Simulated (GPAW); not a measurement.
Runs of GPAW 26.7.0 on HfN. The structure is cubic, space group Fm-3m (No. 225). The conventional cell has a = 4.512 Å, b = 4.512 Å, c = 4.512 Å, α = 90.00°, β = 90.00°, γ = 90.00°. Around Hf (site symmetry m-3m) lie 6 N at 2.26 Å. N (site symmetry m-3m) has 6 Hf at 2.26 Å as nearest neighbours. 

| task | level | potentials or basis | cell | k mesh | cutoff (eV) | maxiter | optimizer | fmax | max steps | convergence | gap on the mesh (eV) | pressure (GPa) | relaxed volume (Å³/atom) |
| --- | --- | --- | --- | --- | --- | --- | --- | --- | --- | --- | --- | --- | --- |
| relaxation of cell and atoms | PBEsol+D3(BJ) | PAW data sets generated in the run's folder for this functional, pw | relaxed | 10 × 10 × 10 | 800 | 150 | BFGS | 0.02 eV/Å | 60 | density=1e-05 forces=0.0001 | none | 0.1 | 11.20 |
| relaxation of cell and atoms | PBEsol+D3 | PAW data sets generated in the run's folder for this functional, pw | relaxed | 10 × 10 × 10 | 800 | 150 | BFGS | 0.02 eV/Å | 60 | density=1e-05 forces=0.0001 | none | 0.1 | 11.23 |
| relaxation of cell and atoms | PBEsol+D3(BJ)+ATM | PAW data sets generated in the run's folder for this functional, pw | relaxed | 10 × 10 × 10 | 800 | 150 | BFGS | 0.02 eV/Å | 60 | density=1e-05 forces=0.0001 | none | 0.1 | (a) |
| single point | LDA | the program's PAW data sets (release 1.2.1) made for this functional, pw | as given | 8 × 8 × 8 | 650 | 120 | - | - | - | default | none | (b) | - |
| relaxation of cell and atoms | PBEsol+D4 | PAW data sets generated in the run's folder for this functional, pw | relaxed | 10 × 10 × 10 | 800 | 150 | BFGS | 0.02 eV/Å | 60 | density=1e-05 forces=0.0001 | none | 0.0 | 11.31 |
| relaxation of cell and atoms | PBEsol | PAW data sets generated in the run's folder for this functional, pw | relaxed | 10 × 10 × 10 | 800 | 150 | BFGS | 0.02 eV/Å | 60 | density=1e-05 forces=0.0001 | none | 0.0 | 11.42 |

Alike in all rows: no spin polarisation; smearing fermi-dirac 0.05 eV.

Estimate the missing entries.

(a) 11.24; (b) -11.9.

Caveats: the real-space grid changes only in steps as the cell moves (some runs); pairwise dispersion overbinds metals, which lowers pressure and volume (some runs); the cutoff is short for stress and forces, so pressures can be off by a GPa or more (some runs).

A k mesh can miss the band edges, and the runs leave out spin-orbit coupling on Hf.

A gap of «none» marks a metal or a gap under the smearing width.

Time and hardware: 6 timed runs behind this (inputs of 2 atoms) took 7.4 s to 2.7 min of wall time each (median 77 s), on one thread of AMD EPYC 7R43 (Zen 3) or Arm Neoverse V2. Of these: LDA single point, 7.4 s; PBEsol+D3 cell relaxation, 75 s; PBEsol+D3(BJ) cell relaxation, 76 s; PBEsol cell relaxation, 97 s; PBEsol+D4 cell relaxation, 2.7 min. This isn't a like-for-like benchmark. The hosts were shared, so the times are rough.
